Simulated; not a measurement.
# CuI across functionals

```xyz
2
Lattice="0.0000 3.0315 3.0315 3.0315 0.0000 3.0315 3.0315 3.0315 0.0000" Properties=species:S:1:pos:R:3 pbc="T T T"
Cu    4.5473    4.5473    4.5473
I     0.0000    0.0000    0.0000
```

Atoms are numbered in the order listed.

The cell is COD entry 9004456, as deposited and not checked against the literature; nothing was relaxed. It differs from other determinations.

No spin–orbit coupling, which matters for the heavy atoms here.

One fixed cell is solved with several functionals by LAPW (all electrons), scalar-relativistically. A positive pressure means that the functional wants a larger cell.

Numerical set-up: a Γ-centred 9×9×9 k mesh, Fermi–Dirac smearing of 0.03 eV, basis error target 1 meV/atom, no spin polarisation.

**Question.** Order the settings by the pressure that they give at this fixed cell, lowest first.
A. LDA
B. PBE
C. PBEsol
D. r²SCAN

**Answer.** A (-4.42 GPa), C (-2.58 GPa), D (-0.88 GPa), B (0.32 GPa).

```csv
setting,P (GPa),gap over the k mesh and a high-symmetry path (eV),"lowest level at Γ above −25 eV, from the valence-band top or, without a gap, the Fermi level (eV)"
PBE,0.32,1.12,-14.03
LDA,-4.42,0.94,-14.05
PBEsol,-2.58,1.01,-14.05
r²SCAN,-0.88,1.61,-14.53
```

Time and hardware: 4 timed runs behind this (inputs of 2 atoms) needed 27 to 36 s of wall time each, on one thread of Arm Neoverse V1 or Arm Neoverse V2. Launch command: `dft run input.yaml --threads 1 --pin off --max-ram 2048MiB --backend cpu --events-out ev --progress --plain --runs-dir out`. The hosts were shared, so the times are rough. The program was a development build.
